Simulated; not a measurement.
**Mg2TiO4: the band gap up the ladder of functionals**

The task here is to estimate one member of a computed series from the others.

The runs shown are made with an electronic-structure code. PAW datasets, plane waves. The values are computed, spin-unpolarised, and not measurements.

## The system as given

The cell was relaxed beforehand with r2SCAN.

It is orthorhombic, Imma (No. 74); a = 5.932 Å, b = 5.970 Å, c = 8.461 Å in the conventional setting, 10.70 Å³ an atom. Around Mg lie 4 O at 1.96–2.01 Å; around Mg lie 6 O at 2.05–2.10 Å; around Ti lie 6 O at 1.92–2.00 Å; around O lie 2 Ti at 2.00 Å and 2 Mg at 2.01–2.10 Å; around O lie 1 Ti at 1.92 Å and 3 Mg at 1.96–2.05 Å.

As a file:

```cif
data_structure
_symmetry_space_group_name_H-M 'Imma'
_symmetry_Int_Tables_number 74
_cell_length_a 5.9323
_cell_length_b 5.9701
_cell_length_c 8.4606
_cell_angle_alpha 90.000
_cell_angle_beta 90.000
_cell_angle_gamma 90.000
_cell_volume 299.64
loop_
_atom_site_label
_atom_site_type_symbol
_atom_site_symmetry_multiplicity
_atom_site_Wyckoff_symbol
_atom_site_fract_x
_atom_site_fract_y
_atom_site_fract_z
_atom_site_occupancy
Mg1 Mg 4 e 0.00000 0.75000 0.13598 1
Mg2 Mg 4 c 0.25000 0.25000 0.25000 1
Ti1 Ti 4 b 0.50000 0.00000 0.00000 1
O1 O 8 i 0.27531 0.75000 0.99789 1
O2 O 8 h 0.00000 0.01469 0.27281 1
```

The first run:

input.yaml

```yaml
crystal:
  lattice:
    - [-2.9661642452, 2.9850267193, 4.2302931462]
    - [2.9661642452, -2.9850267193, 4.2302931462]
    - [2.9661642452, 2.9850267193, -4.2302931462]
  atoms:
    - { symbol: Mg, position: [0.3859815818, 0.1359815818, 0.25] }
    - { symbol: Mg, position: [0.0, 0.5, 0.0] }
    - { symbol: Mg, position: [0.0, 0.0, 0.5] }
    - { symbol: Mg, position: [0.6140184182, 0.8640184182, 0.75] }
    - { symbol: Ti, position: [0.5, 0.5, 0.0] }
    - { symbol: Ti, position: [0.0, 0.5, 0.5] }
    - { symbol: O, position: [0.2478905296, 0.2732018402, 0.5253113105] }
    - { symbol: O, position: [0.2478905296, 0.7225792191, 0.9746886895] }
    - { symbol: O, position: [0.7874996622, 0.2728056474, 0.5146940148] }
    - { symbol: O, position: [0.2581116326, 0.2728056474, 0.9853059852] }
    - { symbol: O, position: [0.7418883674, 0.7271943526, 0.0146940148] }
    - { symbol: O, position: [0.7521094704, 0.2774207809, 0.0253113105] }
    - { symbol: O, position: [0.2125003378, 0.7271943526, 0.4853059852] }
    - { symbol: O, position: [0.7521094704, 0.7267981598, 0.4746886895] }
kpoints:
  mp_grid: { grid: [6, 6, 6] }
  band_path:
    path:
      - [[0.0, 0.0, 0.0], [0.5, 0.5, -0.5], [0.3729106378127, 0.6270893621873, -0.3729106378127]]
      - [[-0.3729106378127, 0.3729106378127, 0.3729106378127], [0.0, 0.0, 0.0], [0.3744788384452, -0.3744788384452, 0.3744788384452]]
      - [[0.6255211615548, 0.3744788384452, -0.3744788384452], [0.5, 0.5, -0.5]]
      - [[0.0, 0.0, 0.0], [-4.251182647754e-17, 0.5, 4.251182647754e-17], [0.25, 0.25, 0.25], [0.5, -4.251182647754e-17, -2.816716644387e-17], [0.0, 0.0, 0.0], [2.052943371351e-17, -2.052943371351e-17, 0.5], [0.25, 0.25, 0.25]]
    npoints: 10
hamiltonian:
  xc: pbe
scf:
  occupations: { method: fermi_dirac, width: 0.02 }
  n_extra_bands: 7
output:
  forces: true
  stress: true
  eigenvalues: true
  write_density: true
  write_potential: true
  elf: true
  volumetric_format: npy
```

Among the steps run: PBE band path; Single point with r2SCAN; Single point with HSE06; Single point with PBE0.

One table of the session follows, with a row left open; its other results are not shown here.

```
 level  gap (eV)
   PBE      2.74
r2SCAN      3.13
 HSE06         ?
  PBE0      5.12
```

Estimate the missing values for HSE06.

As computed: gap (eV): 4.36. In the column «gap (eV)» it lies between r2SCAN (3.13) and PBE0 (5.12).

Meshes: PBE 6×6×6, r2SCAN 6×6×6, HSE06 4×4×4, PBE0 4×4×4

In words: The gap runs from 2.74 eV (PBE) to 5.12 eV (PBE0). Against HSE06, PBE is short by 1.62 eV, at 63 % of it, and r2SCAN 72 %. PBE0 lies 0.76 eV above HSE06, which differs from it by screening the long-range exchange.

Limits of these values: Warnings in the runs' records: stress scf threshold loose, stress exchange threshold loose.

Wall times with 14 atoms in the input: r2SCAN single point, 4.1 s; PBE band structure, 8.1 s; PBE0 single point, 85 s; HSE06 single point, 89 s. They ran on one NVIDIA H100 GPU, with 2 threads of AMD EPYC 7R13 (Zen 3). This isn't a like-for-like benchmark. The hosts were shared with other jobs. The program was a development build.
